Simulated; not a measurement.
# TaS2: convergence with smearing width

Input of the first run (smearing width 0.3 eV); the others differ in this setting and in those tied to it:

The input input.yaml:

```yaml
crystal:
  lattice:
    - [1.6688130158, 0.9634896439, 6.328413583]
    - [-1.6688130158, 0.9634896439, 6.328413583]
    - [0.0, -1.9269792878, 6.328413583]
  atoms:
    - { symbol: Ta, position: [0.16365, 0.166941, 0.169349] }
    - { symbol: S, position: [0.432773, 0.4137, 0.410522] }
    - { symbol: S, position: [0.579002, 0.569378, 0.59627] }
hamiltonian:
  xc: lda
  pseudopotentials: { kind: paw }
kpoints:
  mp_grid: { grid: [7, 7, 7] }
scf:
  occupations: { method: cold, width: 0.3 }
output:
  forces: true
  stress: true
  eigenvalues: true
```

Potentials or basis: built-in PAW.

The run is started by

```bash
$ dft run input.yaml --threads 2 --pin off --max-ram 5632MiB --backend cpu --events-out ev --progress --plain --runs-dir out
```

The cell isn't the ideal one: atoms moved at random, drawn with an rms of 0.05 Å.

The cell comes from a database or a generator and needn't be the stable form of this composition.

Hardware: 2 threads of Intel(R) Xeon(R) Processor @ 2.50GHz (Skylake/Cascade Lake), on a shared host.

| smearing width | energy less the tightest run, at zero smearing (meV/atom) | pressure (GPa) | largest force (eV/Å) | SCF cycles | CPU time (s) | peak memory (GiB) |
| --- | --- | --- | --- | --- | --- | --- |
| 0.3 eV | 3.21 | -4.62 | 0.397 | 7 | 24 | 0.49 |
| 0.2 eV | 2.19 | -4.72 | 0.407 | 7 | 25 | 0.49 |
| 0.15 eV | 1.21 | -4.75 | 0.423 | 7 | 24 | 0.48 |
| 0.1 eV | 0.12 | -4.78 | 0.458 | 7 | 24 | 0.48 |
| 0.05 eV | -0.06 | -4.76 | 0.495 | 7 | 29 | 0.48 |
| 0.025 eV | 0.00 | -4.76 | 0.489 | 6 | 23 | 0.48 |
| 0.01 eV | 0.00 | -4.76 | 0.492 | 7 | 24 | 0.48 |
| 0.005 eV | 0.00 | -4.76 | 0.492 | 7 | 26 | 0.48 |

Against the tightest run, the energy stays within 1 meV/atom from 0.1 eV on; the pressure stays within 0.1 GPa from 0.2 eV on; the largest force stays within 0.005 eV/Å from 0.05 eV on. Narrower smearing needs a denser k mesh, so at a fixed mesh the narrowest width isn't the most accurate. The tightest run that finished is the yardstick and may itself not be fully converged.

Caveat, for the tightest run too: the PAW data sets come from PBE, with cores solved anew for the run's functional, which leaves a small shift of forces and pressure. The run has no spin-orbit coupling, so splittings on Ta are missing.
